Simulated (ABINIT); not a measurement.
Here is an ABINIT 10.8.3 (patched build) calculation.

The input run.abi:

```
# Datasets: ground state, then fixed potential
ndtset 2

# Pseudopotentials
pp_dirpath "./"
pseudos "As.GGA_PBE-JTH.xml, Sc.GGA_PBE-JTH.xml"

# Structure
acell 3.8636314524 3.8636314524 3.8636314524 Angstrom
rprim
     0.0000000000     0.7071067812     0.7071067812
     0.7071067812     0.0000000000     0.7071067812
     0.7071067812     0.7071067812     0.0000000000
ntypat 2
znucl 33 21
natom 2
typat 1 2
xred
     0.5000000000     0.5000000000     0.5000000000
     0.0000000000     0.0000000000     0.0000000000

# Plane-wave basis
ecut 408.170794 eV
pawecutdg 30.0

# Exchange and correlation
ixc -116133

# Bands and occupations
occopt 3
tsmear 0.05 eV

# Spin
nspinor 2
nspden 1
pawspnorb 1

# SCF cycle
nstep 100

# Output
iomode 3
prtwf 0
prteig 0
prtebands 0
enunit 1
prtden1 1

# Dataset 1
kptopt1 4
ngkpt1 8 8 8
nshiftk1 1
shiftk1 0.0 0.0 0.0
nband1 34
tolvrs1 1.0e-9

# Dataset 2: bands along G-X-W-K-G-L-U-W-L-K
iscf2 -2
getden2 1
nband2 46
nbdbuf2 8
tolwfr2 1.0e-11
kptopt2 -9
ndivsm2 6
prteig2 1
prtvol2 -3
kptbounds2
     0.0000000000     0.0000000000     0.0000000000
     0.5000000000     0.0000000000     0.5000000000
     0.5000000000     0.2500000000     0.7500000000
     0.3750000000     0.3750000000     0.7500000000
     0.0000000000     0.0000000000     0.0000000000
     0.5000000000     0.5000000000     0.5000000000
     0.6250000000     0.2500000000     0.6250000000
     0.5000000000     0.2500000000     0.7500000000
     0.5000000000     0.5000000000     0.5000000000
     0.3750000000     0.3750000000     0.7500000000
```

Potentials or basis: JTH PAW PBE v2.0.

Launch:

```sh
$ abinit run.abi > log 2>&1
```

(1) Predict the band gap on the k mesh.

(2) Estimate the pressure.

## Answers

(1) none (metal or under the smearing width).

(2) -2.5 GPa.

Caveat: the PAW data sets were made with another functional, which shifts forces and pressure a little.

Cost: the PBEsol band structure with spin-orbit coupling behind this (2 atoms in its input) took 5.3 min of wall time on one thread of Arm Neoverse V1. The host was shared with other jobs, which can slow a run.
